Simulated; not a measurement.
**AlGaN₂: how the axes shrink under pressure**

AlGaN₂, P3m1, a = 3.143 Å, c = 5.093 Å. The structure is a Materials Project entry; whether it is the stable form wasn't checked. The program: r2SCAN, PAW, 500 eV, Γ-centred 12×12×6 mesh on 4 atoms, Gaussian smearing 0.02 eV; no spin polarisation. Cell and atoms are relaxed at each pressure, and no other structure is tried, so the rows at high pressure may lie past a change of phase. y = 100 ln(c/c0) with c0 = 5.0930 Å, so nearly a change in per cent. The pressures are the targets, met within 0.06 GPa.

```
P (GPa) y  100 ln(a/a0)
   -3.0   0.52          0.49
    0.0   0.00          0.00
    3.0  -0.50         -0.47
    8.0      ?             ?
   15.0  -2.24         -2.10
   30.0  -4.04         -3.79
   60.0  -6.94         -6.41
```

Question: Fit y = c1 P + c2 P² to the other rows, give the linear compressibility along c, and predict the missing y.

Answer: Least squares on the rows shown. y = −0.1569 P + 0.0006903 P². The linear compressibility along c is −c1/100 = 1.57 per TPa, against 1.48 along a from the same fit to the last column (its missing entry is -1.20): the crystal is about as stiff along both at low pressure. The runs next to zero pressure give 1.69 and 1.60, so a parabola over the whole range misstates the start. With a term in P³ added, the coefficient of P becomes -0.1684, 7 % more, which shows how far this figure hangs on the form. At P = 8.0 the fit asked for gives -1.21. The run gave -1.27, so the fit is 0.06 too high, within twice the rms miss on the fitted rows (0.04).

Run times: 13 of the runs behind this (inputs of 4 atoms) took 19 to 77 s of wall time each (median 38 s), on one thread of Arm Neoverse V1 or Intel Xeon Platinum 8488C (Sapphire Rapids). Of these: r2SCAN cell relaxation, 38 s. Launch command: `dft run input.yaml --threads 1 --pin off --max-ram 2560MiB --backend cpu --events-out ev --progress --plain --runs-dir out`. The hosts were shared with other jobs. The program was a development build.
